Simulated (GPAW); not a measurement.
# GaAs (Imm2) in GPAW: equation of state with r2SCAN

Aim: the equation of state of GaAs with r2SCAN.

Everything below comes from runs of GPAW 26.7.0. Logs are shortened: lines on timing, memory, paths and dates and some standing lists are left out, and cuts for length are marked. The log counts tension as positive stress, the text compression.

### 1 The structure

Symmetry: Imm2, No. 44, orthorhombic system. The conventional cell has a = 4.956 Å, b = 5.263 Å, c = 2.970 Å, α = 90.00°, β = 90.00°, γ = 90.00°. Around As (site symmetry mm2) lie 4 Ga at 2.67 to 2.69 Å and 2 As at 2.97 Å. Ga (site symmetry mm2) is surrounded by 4 As at 2.67 to 2.69 Å and 2 Ga at 2.97 Å.

Measurements of this composition are mostly on another form, of space group No. 216.

### 2 Equation of state, r2SCAN

Input file run.py:

```python
from ase import Atoms
from ase.eos import EquationOfState
from ase.io import Trajectory
from ase.units import GPa
from gpaw import GPAW, PW

atoms = Atoms(['As', 'Ga'],
              cell=[[-2.47805, 2.631704, 1.484833],
                    [2.47805, -2.631704, 1.484833],
                    [2.47805, 2.631704, -1.484833]],
              scaled_positions=[[0.952416, 0.952416, 0.0],
                                [0.602063, 0.102063, 0.5]],
              pbc=True)

traj = Trajectory('eos.traj', 'w')
volumes, energies = [], []
for x in [0.94, 0.96, 0.98, 1.0, 1.02, 1.04, 1.06]:
    a = atoms.copy()
    a.set_cell(atoms.cell * x**(1 / 3), scale_atoms=True)
    calc = GPAW(mode=PW(600),
                xc='MGGA_X_R2SCAN+MGGA_C_R2SCAN',
                kpts={'size': (8, 8, 8), 'gamma': True},
                occupations={'name': 'fermi-dirac', 'width': 0.05},
                nbands=11,
                convergence={'density': 1e-05, 'energy': 1e-05},
                maxiter=150,
                txt=f'eos-{x:.2f}.txt')
    a.calc = calc
    energies.append(a.get_potential_energy(force_consistent=True))
    volumes.append(a.get_volume())
    p = -a.get_stress()[:3].mean() / GPa
    calc.write(f'eos-{x:.2f}.gpw')
    traj.write(a)
    print(f'{x:.2f} {volumes[-1]:10.4f} A^3 {energies[-1]:14.6f} eV {p:9.3f} GPa', flush=True)

v0, e0, B = EquationOfState(volumes, energies, eos='birchmurnaghan').fit()
print(f'V0 = {v0:.4f} A^3, E0 = {e0:.6f} eV, B0 = {B / GPa:.2f} GPa')
```

Potentials or basis: GPAW PAW data sets (gpaw-data 1.2.1), pw.

Command:

```bash
$ OMP_NUM_THREADS=1 python run.py
```

The log of the run:

```text
__  _  _
 | _ |_)|_||  |
 |__||  | ||/\| - 26.7.0

Input parameters:
  mode=PW(ecut=600.0),
  convergence={'density': 1e-05, 'energy': 1e-05},
  kpts=MonkhorstPack(size=(8, 8, 8), gamma=True),
  maxiter=150,
  nbands=11,
  occupations=Occupations(name='fermi-dirac', width=0.05),
  xc=XC(name='MGGA_X_R2SCAN+MGGA_C_R2SCAN')

Diagonalizing LCAO Hamiltonian
Converting LCAO to pw mode

       As

         Ga

Atoms  # Å, Bohr magnetons
|   | symbol |        x |         y |        z |    initial magnetic moments |
|---|--------|----------|-----------|----------|-----------------------------|
| 0 |     As | 0.000000 | -0.000000 | 2.809375 | ( 0.0000,  0.0000,  0.0000) |
| 1 |     Ga | 0.000000 |  2.614041 | 0.301059 | ( 0.0000,  0.0000,  0.0000) |

Unit cell  # Å
| periodic |         x |         y |         z |  lengths |     angles |
|----------|-----------|-----------|-----------|----------|------------|
|      yes | -2.461418 |  2.614041 |  1.474867 | 3.881626 | 101.290456 |
|      yes |  2.461418 | -2.614041 |  1.474867 | 3.881626 |  95.333813 |
|      yes |  2.461418 |  2.614041 | -1.474867 | 3.881626 | 135.337444 |

Number of symmetries: 4
Symmetry operations  # r_c * U_cc + t_c -> r_c
|   | kind |            matrix            |
|---|------|------------------------------|
| 0 |  σ   |  1, 1, 1,  0, 0,-1,  0,-1, 0 |
| 1 |  E   |  1, 0, 0,  0, 1, 0,  0, 0, 1 |
| 2 |  C2  |  0, 1, 0,  1, 0, 0, -1,-1,-1 |
| 3 |  σ   |  0, 0,-1,  1, 1, 1, -1, 0, 0 |

BZ-sampling:
  Number of BZ points: 512
  Number of IBZ points: 95

  Monkhorst-Pack size: [8, 8, 8]
  Monkhorst-Pack shift: [0.0625, 0.0625, 0.0625]

K-points  # in reciprocal-cell coordinates
|     |                                coordinates |     weight |
|-----|--------------------------------------------|------------|
|   0 | (  0.00000000,   0.00000000,   0.00000000) | 0.00195312 |
|   1 | (  0.12500000,  -0.12500000,  -0.12500000) | 0.00390625 |
|   2 | (  0.12500000,  -0.12500000,   0.00000000) | 0.00781250 |
|   3 | (  0.12500000,  -0.12500000,   0.12500000) | 0.00390625 |
|   4 | (  0.12500000,   0.00000000,  -0.12500000) | 0.00781250 |
|   5 | (  0.12500000,   0.00000000,   0.00000000) | 0.00781250 |
|   6 | (  0.12500000,   0.12500000,  -0.12500000) | 0.00390625 |
|   7 | (  0.25000000,  -0.25000000,  -0.25000000) | 0.00390625 |
|   8 | (  0.25000000,  -0.25000000,  -0.12500000) | 0.00781250 |
|   9 | (  0.25000000,  -0.25000000,   0.00000000) | 0.00781250 |
| ... |                                            |            |
|  94 | (  0.50000000,   0.50000000,   0.50000000) | 0.00195312 |

Plane wave coefficients: 1284
Cutoff: 600.0 eV

Spin-components: 1 (collinear spins)
Bands:           11
Projectors:      10
Spin-degeneracy: 2
Datatype:        complex128

Parallelization:
  kpt:    1
  domain: 1
  band:   1

Density:
  Valence electrons: 8.0
  Components: 1
  Grid points: [24 24 24]
  Charge: 0.0  # |e|

Potential:
  Grid points: [24 24 24]

species:
  As:
    name:    Arsenic
    Z:       33.0
    valence: 5
    core:    28
    charge:  0.0  # [|e|]
    compensation charges:
      type: gauss
      rc: 0.33  # [Å]
      lmax: 2
    cutoffs:
      filter: 1.87  # [Å]
      core: 2.96  # [Å]
    projectors
    | kind |    occ | energy [eV] | rcut [Å] |
    |------|--------|-------------|----------|
    |   4s |  2.000 |     -14.487 |    1.058 |
    |   4p |  3.000 |      -5.196 |    1.058 |
    |    s |        |      12.725 |    1.058 |
    |    p |        |      22.016 |    1.058 |
    |    d |        |       0.000 |    1.058 |

    Using partial waves for As as LCAO basis

  Ga:
    name:    Gallium
    Z:       31.0
    valence: 3
    core:    28
    charge:  0.0  # [|e|]
    compensation charges:
      type: gauss
      rc: 0.37  # [Å]
      lmax: 2
    cutoffs:
      filter: 2.06  # [Å]
      core: 4.17  # [Å]
    projectors
    | kind |    occ | energy [eV] | rcut [Å] |
    |------|--------|-------------|----------|
    |   4s |  2.000 |      -8.945 |    1.164 |
    |   4p |  1.000 |      -2.580 |    1.164 |
    |    s |        |      18.266 |    1.164 |
    |    p |        |      24.631 |    1.164 |
    |    d |        |       0.000 |    1.164 |

    Using partial waves for Ga as LCAO basis

Reference energy: -114387.645129  # eV

eigensolver:
  PPCG
  Converge bands: occupied
  niter=2

density mixing:
  MSR1-Mixer
  Pratt-step length: 0.05
  Maximum mixing coefficient: 0.75
  Old densities: 10
  SVD Regularization: 0.005
  Good broyden scale: 1.0
  Trust region scale: 1.0
  Backstep threshold: 4.0
  History deletion threshold: 6.0
  Fourier metric: weight=20.0, sigma=0.015

occupation numbers:
  Fermi-Dirac:
    width: 0.0500  # eV

poisson solver:
  ecut: 4800.0  # eV

xc functional:
  name: MGGA_X_R2SCAN+MGGA_C_R2SCAN with 2 nearest neighbor stencil

convergence criteria:
- Maximum integral of absolute [dens]ity change: 1e-05 electrons / valence electron
- Maximum [total energy] change in last 3 cyles: 1e-05 eV / valence electron
- Maximum integral of absolute [eigenst]ate change: 4e-08 eV^2 / valence electron
maximum number of iterations: 150

SCF iterations
|iter     | |      energy | eigst |  dens |
|---------|-|-------------|-------|-------|
|iter:   1| |  -24.140242 | -0.82 |       |
|iter:   2| |  -23.306861 | -1.91 | -1.17 |
|iter:   3| |-1250533.212389 | +6.08 | -1.14 |
|iter:   4| |   -8.281581 | +2.38 | +2.40 |
|iter:   5| |  -23.253919 | +0.88 | -0.45 |
|iter:   6| |  -23.385247 | -1.24 | -1.12 |
|iter:   7| |  -23.374659 | -3.29 | -1.36 |
|iter:   8| |  -23.359092 | -3.54 | -1.46 |
|iter:   9| |  -23.354506 | -3.91 | -1.72 |
|iter:  10| |  -23.353772 | -4.63 | -2.06 |
|iter:  11| |  -23.353419 | -4.82 | -2.31 |
|iter:  12| |  -23.353411 | -6.10 | -2.85 |
|iter:  13| |  -23.353403c| -6.19 | -3.10 |
|iter:  14| |  -23.353403c| -7.97c| -4.13 |
|iter:  15| |  -23.353403c| -7.60c| -4.46 |
|iter:  16| |  -23.353403c| -8.33c| -5.12c|

Converged in 16 steps
Energy contributions relative to reference atoms: (reference = -114387.645129)

Energy contributions:
  Kinetic:          13.879227
  Coulomb:         -11.476499
  Zero:             -0.120098
  External:          0.000000
  Xc:              -25.634136
  Entropy:          -0.003795
  Spinorbit:         0.000000
  ----------------------------
  Free energy:     -23.355301
  Extrapolated:    -23.353403

dipole moment: (-13.093086, -3.417392, 10.947471)  # |e|*Ang

Fermi level: 6.963
Eigenvalues  # (at kpt = [0.000, 0.000, 0.000])
| band index |      eig [eV] | occ [0-2] |
|------------|---------------|-----------|
|          0 |        -7.296 |     2.000 |
|          1 |         3.998 |     2.000 |
|          2 |         4.356 |     2.000 |
|          3 |         4.751 |     2.000 |
|          4 |        11.315 |     0.000 |
|          5 |        11.530 |     0.000 |
|          6 |        15.122 |     0.000 |
|          7 |        16.163 |     0.000 |
|          8 |        16.746 |     0.000 |
|          9 |        18.090 |     0.000 |
|         10 |        19.149 |     0.000 |

No gap
No difference between direct/indirect transitions

Stress tensor  # eV/Ang^3
|        x |        y |        z |
|----------|----------|----------|
| 0.004902 | 0.000000 | 0.000000 |
| 0.000000 | 0.010993 | 0.000000 |
| 0.000000 | 0.000000 | 0.009012 |

# Writing to eos-0.98.gpw (mode='')
```

It took 16 min on 1 thread of Arm Neoverse V2, shared host; peak memory 0.85 GiB.

What came out:

| Property | Result |
| --- | --- |
| Equilibrium volume | 18.65 Å³/atom (rough: see the caveat) |
| Bulk modulus at fixed shape and positions | 80 GPa (rough) |

Energy against volume, from the lowest point:
```
volume (Å³/atom)  energy (meV/atom)
          18.205               2.78
          18.592               0.00
          18.979               1.32
          19.367               6.26
          19.754              14.43
          20.141              25.45
          20.529              39.01
```

Caveat: the cell was scaled at fixed shape and fractional positions, which overstates the stiffness of a crystal with free parameters, most of all of layers and chains; the PAW data sets were made with another functional, which shifts forces and pressure a little.
